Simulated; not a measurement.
# Ti2InN: one candidate structure

Aim: relax Ti2InN from this start, structure listed in a database for this formula (P6_3/mmc, No. 194), and see where it ends.

Program: an electronic-structure code. Level of theory: DFT PBE, scalar-relativistic, plane waves, PAW. These are calculated values, not measurements.

## (1) The system as given

Symmetry: P6_3/mmc, No. 194, hexagonal system. Conventional cell: a = 3.074 Å, b = 3.074 Å, c = 14.024 Å, α = 90.00°, β = 90.00°, γ = 120.00°. Ti (site symmetry 3m) has 3 N at 2.10 Å as nearest neighbours. Around In (site symmetry -6m2) lie 6 Ti at 2.97 Å and 6 In at 3.07 Å. N (site symmetry -3m) has 6 Ti at 2.10 Å as nearest neighbours.

Structure file:

```cif
data_structure
_symmetry_space_group_name_H-M 'P 1'
_symmetry_Int_Tables_number 1
_cell_length_a 3.0744
_cell_length_b 3.0744
_cell_length_c 14.0244
_cell_angle_alpha 90.000
_cell_angle_beta 90.000
_cell_angle_gamma 120.000
_cell_volume 114.80
loop_
_atom_site_label
_atom_site_type_symbol
_atom_site_fract_x
_atom_site_fract_y
_atom_site_fract_z
_atom_site_occupancy
Ti1 Ti 0.66667 0.33333 0.42009 1
Ti2 Ti 0.33333 0.66667 0.57991 1
Ti3 Ti 0.33333 0.66667 0.92009 1
Ti4 Ti 0.66667 0.33333 0.07991 1
In1 In 0.66667 0.33333 0.75000 1
In2 In 0.33333 0.66667 0.25000 1
N1 N 0.00000 0.00000 0.00000 1
N2 N 0.00000 0.00000 0.50000 1
```

## (2) Probe: one point at the start

The input, input.yaml:

```yaml
crystal:
  lattice:
    - [3.0744166407, 0.0, 0.0]
    - [-1.5372083204, 2.6625229127, 0.0]
    - [0.0, 0.0, 14.02436344]
  atoms:
    - { symbol: Ti, position: [0.66666667, 0.33333333, 0.42009223], spin: 1.0 }
    - { symbol: Ti, position: [0.33333333, 0.66666667, 0.57990777], spin: 1.0 }
    - { symbol: Ti, position: [0.33333333, 0.66666667, 0.92009223], spin: 1.0 }
    - { symbol: Ti, position: [0.66666667, 0.33333333, 0.07990777], spin: 1.0 }
    - { symbol: In, position: [0.66666667, 0.33333333, 0.75] }
    - { symbol: In, position: [0.33333333, 0.66666667, 0.25] }
    - { symbol: "N", position: [0.0, 0.0, 0.0] }
    - { symbol: "N", position: [0.0, 0.0, 0.5] }
basis:
  ecutwfc: 420
kpoints:
  mp_grid: { grid: [6, 6, 2] }
hamiltonian:
  xc: pbe
scf:
  occupations: { method: gaussian, width: 0.1 }
  lower_state_search: "off"
output:
  forces: true
  stress: true
  eigenvalues: true
  populations: true
magnetization:
  spin_polarized: true
```

Run with:

```console
> dft run input.yaml --threads 1 --pin off --max-ram 2560MiB --backend cpu --events-out ev --progress --plain --runs-dir out
```

Standard output, cut to the lines that bear on the results:

```text
Warning: RAYON_NUM_THREADS=1 ignored (pool sized by the plan → 1); use --threads N
[...]
Pseudopotentials: kind: paw
Pseudopotential: Ti, paw, valence charge 12, recommended cutoff 420 eV (normal), Ti.paw
Pseudopotential: In, paw, valence charge 13, recommended cutoff 420 eV (normal), In.paw
Pseudopotential: N, paw, valence charge 5, recommended cutoff 420 eV (normal), N.paw
Functional definition: PBE
[...]
Crystal: 8 atoms, lattice volume = 114.799 Å³
Basis set: ecut = 420 eV, 2207 PW (Γ), exchange–correlation on 48×48×192 points (8 copies of the dense FFT grid, shifted against one another)
Bands: 53, of which v1, the nominal top of the filled ones, is band 42 counted from 1 (41 counted from 0)
Symmetry: 24 space group operations
Space group: P63/mmc (ITA 194), of the structure as read, at distance tolerance 4.9e-5 Å
[...]
WARN: the starting moments were not kept: the SCF closed with an absolute magnetisation of 9.5e-6 μB, where they sum to 4 μB in size (4 sites). That is at most 0.1 of that sum. Measured as dr2_m measures the in/out step, that magnetisation stands 9.4e-12 eV from none, at or under the [...]
  atom   3  Ti    -0.00000000     0.00000000     0.10825000
  atom   4  Ti     0.00000000    -0.00000000    -0.10825000
  atom   5  In     0.00000000    -0.00000000     0.00000000
  atom   6  In    -0.00000000     0.00000000     0.00000000
  atom   7  N      0.00000000    -0.00000000     0.00000000
  atom   8  N     -0.00000000    -0.00000000     0.00000000
[...]
--- Stress (GPa, compression-positive) ---
        1.310046      -0.000000       0.000000
       -0.000000       1.310046       0.000000
        0.000000       0.000000       1.720742
  P = ⅓ Tr σ = 1.4469 GPa (14.469 kbar)
--- Band table (eV; the first three rows and the last of 28) ---
[...]
--- Löwdin populations: 8 sites ---
  site symbol       q [e]    m [muB]
     0     Ti     11.3090     0.0000
     1     Ti     11.3090     0.0000
     2     Ti     11.3090     0.0000
     3     Ti     11.3090     0.0000
     4     In     13.4889    -0.0000
     5     In     13.4889    -0.0000
     6      N      5.7106    -0.0000
     7      N      5.7106    -0.0000
  spilling = 0.004345 (of n_electrons = 84.000000)
```

Run time: 23 s. Hardware: 1 thread of Arm Neoverse V1, shared host; peak memory 0.47 GiB.

Per atom:

```
atom  Löwdin electrons
 Ti1             11.31
 Ti2             11.31
 Ti3             11.31
 Ti4             11.31
 In5             13.49
 In6             13.49
  N7              5.71
  N8              5.71
```

The Löwdin counts miss 0.37 of the 84 electrons, which the atomic orbitals do not span, so they are no charges.

The probe gives pressure 1.4 GPa, largest force 0.11 eV/Å, gap on this mesh none (metal). By this gap the next run takes a mesh of 12×12×4.

(Part 1 of 2 ends here.)
